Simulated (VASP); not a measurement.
# TiPt (Pmma) in VASP: single point with PBE+D3(BJ)

Aim: the single point of TiPt with PBE+D3(BJ).

All numbers are computed with VASP 6.6.1; they aren't measurements. Logs are shortened: lines on timing, memory, paths and dates and some standing lists are left out, and cuts for length are marked.

## 1. The structure

It takes space group Pmma (No. 51, orthorhombic). The conventional cell has a = 4.573 Å, b = 2.742 Å, c = 4.814 Å, α = 90.00°, β = 90.00°, γ = 90.00°. Ti (site symmetry mm2) is surrounded by 8 Pt at 2.72 to 2.80 Å and 4 Ti at 2.74 to 2.96 Å. Pt (site symmetry mm2) is surrounded by 8 Ti at 2.72 to 2.80 Å and 4 Pt at 2.74 to 2.91 Å.

The cell comes from a database or a generator and needn't be the stable form of this composition.

## 2. Single point, PBE+D3(BJ)

Input file INCAR:

```
PREC     = Accurate       # precision mode
ENCUT    = 520            # plane-wave cutoff, eV
EDIFF    = 1E-6           # SCF threshold, eV
ISMEAR   = 0              # smearing method
SIGMA    = 0.1            # smearing width, eV
LREAL    = False          # projectors in reciprocal space
LASPH    = True           # aspherical terms in the spheres
NELM     = 100            # most SCF steps
ALGO     = Fast           # electronic algorithm
ISIF     = 2              # what is computed and relaxed
LWAVE    = False          # write WAVECAR
LCHARG   = True           # write CHGCAR
GGA      = PE             # functional
IVDW     = 12             # dispersion correction
LELF     = True           # ELF
LVHAR    = True         
NBANDS   = 30             # bands
```

Input file KPOINTS:

```
Automatic mesh
0
Gamma
  10 16 10
```

Input file POSCAR:

```
TiPt
1.0
    4.5728578395      0.0000000000      0.0000000000
    0.0000000000      2.7418432700      0.0000000000
    0.0000000000      0.0000000000      4.8141619208
Ti Pt
2 2
Direct
    0.2500000000      0.5000000000      0.6950152446
    0.7500000000      0.5000000000      0.3049847554
    0.2500000000      0.0000000000      0.1877677986
    0.7500000000      0.0000000000      0.8122322014
```

Potentials or basis: VASP PAW PBE potentials, release 64 (Ti_sv, Pt).

Command:

```console
$ cat potpaw_PBE.64/Ti_sv/POTCAR potpaw_PBE.64/Pt/POTCAR > POTCAR
$ mpirun -np 1 vasp_std > vasp.out
```

OUTCAR:

```text
PREC = Accurate
   ENCUT = 520
   EDIFF = 1E-6
   ISMEAR = 0
   LREAL = False
   LASPH = True
   NELM = 100
   ISIF = 2
   GGA = PE
   IVDW = 12
 IVDW          = 12

 ion  position               nearest neighbor table
   1  0.250  0.500  0.695-   4 2.72   4 2.72   4 2.72   4 2.72   3 2.74   3 2.74   3 2.80   3 2.80

   2  0.750  0.500  0.305-   3 2.72   3 2.72   3 2.72   3 2.72   4 2.74   4 2.74   4 2.80   4 2.80

   3  0.250  0.000  0.188-   2 2.72   2 2.72   2 2.72   2 2.72   1 2.74   1 2.74   1 2.80   1 2.80
                             4 2.91   4 2.91
   4  0.750  0.000  0.812-   1 2.72   1 2.72   1 2.72   1 2.72   2 2.74   2 2.74   2 2.80   2 2.80
                             3 2.91   3 2.91

  LATTYP: Found a simple orthorhombic cell.
 ALAT       =     2.7418432700
 B/A-ratio  =     1.6678042431
 C/A-ratio  =     1.7558122207

  Lattice vectors:

 A1 = (   0.0000000000,  -2.7418432700,   0.0000000000)
 A2 = (   4.5728578395,   0.0000000000,   0.0000000000)
 A3 = (   0.0000000000,   0.0000000000,   4.8141619208)

Analysis of symmetry for initial positions (statically):
=====================================================================
 Subroutine PRICEL returns:
 Original cell was already a primitive cell.

 Routine SETGRP: Setting up the symmetry group for a
 simple orthorhombic supercell.

 Subroutine GETGRP returns: Found  8 space group operations
 (whereof  4 operations were pure point group operations)
 out of a pool of  8 trial point group operations.

The static configuration has the point symmetry C_2h.
 The point group associated with its full space group is D_2h.

Analysis of symmetry for dynamics (positions and initial velocities):
=====================================================================
 Subroutine PRICEL returns:
 Original cell was already a primitive cell.

 Routine SETGRP: Setting up the symmetry group for a
 simple orthorhombic supercell.

 Subroutine GETGRP returns: Found  8 space group operations
 (whereof  4 operations were pure point group operations)
 out of a pool of  8 trial point group operations.

The dynamic configuration has the point symmetry C_2h.
 The point group associated with its full space group is D_2h.

 Subroutine INISYM returns: Found  8 space group operations
 (whereof  4 operations are pure point group operations),
 and found     1 'primitive' translations

----------------------------------------------------------------------------------------

                                     Primitive cell

  volume of cell :      60.3602

  direct lattice vectors                    reciprocal lattice vectors
     4.572857840  0.000000000  0.000000000     0.218681629  0.000000000  0.000000000
     0.000000000  2.741843270  0.000000000     0.000000000  0.364718148  0.000000000
     0.000000000  0.000000000  4.814161921     0.000000000  0.000000000  0.207720475

  length of vectors
     4.572857840  2.741843270  4.814161921     0.218681629  0.364718148  0.207720475

  position of ions in fractional coordinates (direct lattice)
     0.250000000  0.500000000  0.695015245
     0.750000000  0.500000000  0.304984755
     0.250000000  0.000000000  0.187767799
     0.750000000  0.000000000  0.812232201

  ion indices of the primitive-cell ions
   primitive index   ion index
                 1           1
                 2           2
                 3           3
                 4           4

----------------------------------------------------------------------------------------

 KPOINTS: Automatic mesh

Automatic generation of k-mesh.
 Grid dimensions read from file:
 generate k-points for:   10   16   10

 Generating k-lattice:

  Cartesian coordinates                     Fractional coordinates (reciprocal lattice)
     0.021868163  0.000000000  0.000000000     0.100000000  0.000000000  0.000000000
     0.000000000  0.022794884  0.000000000     0.000000000  0.062500000  0.000000000
     0.000000000  0.000000000  0.020772047     0.000000000  0.000000000  0.100000000

  Length of vectors
     0.021868163  0.022794884  0.020772047

  Shift w.r.t. Gamma in fractional coordinates (k-lattice)
     0.000000000  0.000000000  0.000000000

 Subroutine IBZKPT returns following result:
 ===========================================

 Found    324 irreducible k-points:

 Following reciprocal coordinates:
            Coordinates               Weight
  0.000000  0.000000  0.000000      1.000000
  0.100000  0.000000  0.000000      2.000000
  0.200000  0.000000  0.000000      2.000000
  0.300000  0.000000  0.000000      2.000000
  0.400000  0.000000  0.000000      2.000000
  0.500000  0.000000  0.000000      1.000000
[... 16 lines left out ...]
  0.400000  0.187500  0.000000      4.000000
  0.500000  0.187500  0.000000      2.000000
 [... further k-points ...]
   k-points           NKPTS =    324   k-points in BZ     NKDIM =    324   number of bands    NBANDS=     30
   number of dos      NEDOS =    301   number of ions     NIONS =      4
   total plane-waves  NPLWV =  25920
   dimension x,y,z NGX =    36 NGY =   20 NGZ =   36
   dimension x,y,z NGXF=    72 NGYF=   40 NGZF=   72
   ions per type =               2   2
   NGX,Y,Z   is equivalent  to a cutoff of  13.09, 12.13, 12.43 a.u.
   NGXF,Y,Z  is equivalent  to a cutoff of  26.18, 24.25, 24.86 a.u.
 SYSTEM =  unknown system
   PREC   = accura    normal or accurate (medium, high low for compatibility)
   ISTART =      0    job   : 0-new  1-cont  2-samecut
   ICHARG =      2    charge: 1-file 2-atom 10-const
   ISPIN  =      1    spin polarized calculation?
   LNONCOLLINEAR =      F non collinear calculations
   LSORBIT =      F    spin-orbit coupling
   LASPH  =      T    aspherical Exc in radial PAW
   ENCUT  =  520.0 eV  38.22 Ry    6.18 a.u.   8.50  5.10  8.95*2*pi/ulx,y,z
   NELM   =    100;   NELMIN=  2; NELMDL= -5     # of ELM steps
   EDIFF  = 0.1E-05   stopping-criterion for ELM
   LREAL  =      F    real-space projection
   EDIFFG = 0.1E-04   stopping-criterion for IOM
   NSW    =      0    number of steps for IOM
   IBRION =     -1    ionic relax: 0-MD 1-quasi-New 2-CG
   NFREE  =      0    steps in history (QN), initial steepest desc. (CG)
   ISIF   =      2    stress and relaxation
   ISYM   =      2    0-nonsym 1-usesym 2-fastsym
   POTIM  = 0.5000    time-step for ionic-motion
   TEBEG  =    0.0;   TEEND  =   0.0 temperature during run
   PSTRESS=    0.0 pullay stress
   NELECT =      44.0000    total number of electrons
   NUPDOWN=      -1.0000    fix difference up-down
   EMIN   =  10.00;   EMAX   =-10.00  energy-range for DOS
   EFERMI =   0.00;   METHOD = LEGACY
   ISMEAR =     0;   SIGMA  =   0.10  broadening in eV -4-tet -1-fermi 0-gaus
   EFERMI_NEDOS =   21; number of points for ismear=-14 and -15
   IALGO  =     68    algorithm
   IMIX   =      4    mixing-type and parameters
     AMIX     =   0.40;   BMIX     =  1.00
     AMIX_MAG =   1.60;   BMIX_MAG =  1.00
  volume/ion in A,a.u.               =      15.09       101.83
  Fermi-wavevector in a.u.,A,eV,Ry     =   1.473359  2.784246 29.535365  2.170788
  Thomas-Fermi vector in A             =   2.588262
   LORBIT       =      0    0 simple, 1 ext, 2 COOP (PROOUT), +10 PAW based schemes
   GGA     = PE    functional components
   LHFCALC =     F    Hartree Fock is set to
   AEXX    =    0.0000 exact exchange contribution
   IVDW    =    12    specifies the selected vdW correction
   LEPSILON=     F    determine dielectric tensor
   LRPA    =     F    only Hartree local field effects (RPA)
 non-spin polarized calculation
 RMM-DIIS sequential band-by-band and
 Gauss-broadening in eV      SIGMA  =   0.10
  energy-cutoff  :      520.00
  volume of cell :       60.36
 maximum number of plane-waves:      1660
 NGX is ok and might be reduce to    36
   NGX = 17   NGY = 11   NGZ = 17

 number of electron      44.0000007 magnetization

 Free energy of the ion-electron system (eV)
  ---------------------------------------------------
  ext. energy  EPLUGINS =         0.00000000
  ---------------------------------------------------
  free energy    TOTEN  =       -31.52394745 eV

  energy without entropy =      -31.50312014  energy(sigma->0) =      -31.51353380

 E-fermi :  10.8748     XC(G=0): -12.8380

 val. band max:       10.8747865173   @ k =   0.1000   0.0000   0.1000
 cond. band min:      10.8765794391   @ k =   0.5000   0.5000   0.3000
 fundamental gap:      0.0017929218
 Fermi energy:        10.8748026976

 k-point     1 :       0.0000    0.0000    0.0000
  band No.  band energies     occupation
      1     -46.2560      2.00000
      2     -46.2200      2.00000
      3     -22.6418      2.00000
      4     -22.6143      2.00000
      5     -22.4923      2.00000
      6     -22.4616      2.00000
[... 22 lines left out ...]
     29      13.7705      0.00000
     30      13.8530      0.00000

 k-point     2 :       0.1000    0.0000    0.0000
  band No.  band energies     occupation
      1     -46.2550      2.00000
      2     -46.2208      2.00000
      3     -22.6427      2.00000
      4     -22.6146      2.00000
      5     -22.4911      2.00000
      6     -22.4639      2.00000
[... 22 lines left out ...]
     29      13.7823      0.00000
     30      13.8034      0.00000

 k-point     3 :       0.2000    0.0000    0.0000
  band No.  band energies     occupation
      1     -46.2522      2.00000
      2     -46.2231      2.00000
      3     -22.6442      2.00000
      4     -22.6160      2.00000
      5     -22.4882      2.00000
      6     -22.4696      2.00000
[... 22 lines left out ...]
     29      13.6525      0.00000
     30      13.7068      0.00000

 k-point     4 :       0.3000    0.0000    0.0000
  band No.  band energies     occupation
      1     -46.2480      2.00000
      2     -46.2268      2.00000
      3     -22.6442      2.00000
      4     -22.6198      2.00000
      5     -22.4854      2.00000
      6     -22.4759      2.00000
[... 616 lines left out ...]
     29      13.4507      0.00000
     30      13.9418      0.00000

 k-point    23 :       0.4000    0.1875    0.0000
  band No.  band energies     occupation
      1     -46.2188      2.00000
      2     -46.2079      2.00000
      3     -22.6172      2.00000
      4     -22.6054      2.00000
      5     -22.4641      2.00000
      6     -22.4583      2.00000
[... 22 lines left out ...]
     29      13.3073      0.00000
     30      13.4527      0.00000

 k-point    24 :       0.5000    0.1875    0.0000
  band No.  band energies     occupation
      1     -46.2133      2.00000
      2     -46.2133      2.00000
      3     -22.6117      2.00000
      4     -22.6117      2.00000
      5     -22.4614      2.00000
      6     -22.4614      2.00000
[... 22 lines left out ...]
     29      13.1119      0.00000
     30      13.1119      0.00000

 [... further k-points ...]

------------------------ aborting loop because EDIFF is reached ----------------------------------------

 Edisp (eV)   -2.92760

 E8    (eV) :    -1.3668

  FORCE on cell =-STRESS in cart. coord.  units (eV):
  Direction    XX          YY          ZZ          XY          YZ          ZX
  --------------------------------------------------------------------------------------
  -------------------------------------------------------------------------------------
  Total      -0.10395    -0.14091    -0.10893     0.00000     0.00000     0.00000
  in kB      -2.75919    -3.74030    -2.89129     0.00000     0.00000     0.00000
  external pressure =       -3.13 kB  Pullay stress =        0.00 kB

 VOLUME and BASIS-vectors are now :
 -----------------------------------------------------------------------------
  energy-cutoff  :      520.00
  volume of cell :       60.36
      direct lattice vectors                 reciprocal lattice vectors
     4.572857840  0.000000000  0.000000000     0.218681629  0.000000000  0.000000000
     0.000000000  2.741843270  0.000000000     0.000000000  0.364718148  0.000000000
     0.000000000  0.000000000  4.814161921     0.000000000  0.000000000  0.207720475

 POSITION                                       TOTAL-FORCE (eV/Angst)
 -----------------------------------------------------------------------------------
      1.14321      1.37092      3.34592        -0.000000      0.000000     -0.001180
      3.42964      1.37092      1.46825         0.000000     -0.000000      0.001180
      1.14321      0.00000      0.90394        -0.000000     -0.000000      0.006343
      3.42964      0.00000      3.91022         0.000000     -0.000000     -0.006343
 -----------------------------------------------------------------------------------
    total drift:                                0.000000     -0.000000     -0.000000

  FREE ENERGIE OF THE ION-ELECTRON SYSTEM (eV)
  ---------------------------------------------------
  free  energy   TOTEN  =       -34.4515495199 eV

  energy  without entropy=      -34.4307222101  energy(sigma->0) =      -34.44113587
```

It took 6.5 min on 1 thread of Intel Xeon 6975P-C (Granite Rapids), shared host; peak memory 0.58 GiB.

Results:

| Property | Result |
| --- | --- |
| Free energy | -34.4515 eV |
| Pressure | -0.3 GPa |
| Largest force | 0.006 eV/Å |
| Band gap on the k mesh | none (metal or under the smearing width) |
| Dispersion energy per atom | -0.732 eV |

Forces on the atoms (eV/Å):
```
Ti   0.000  0.000 -0.001
Ti   0.000  0.000  0.001
Pt   0.000  0.000  0.006
Pt   0.000  0.000 -0.006
```

Caveat: pairwise dispersion overbinds metals, which lowers pressure and volume.
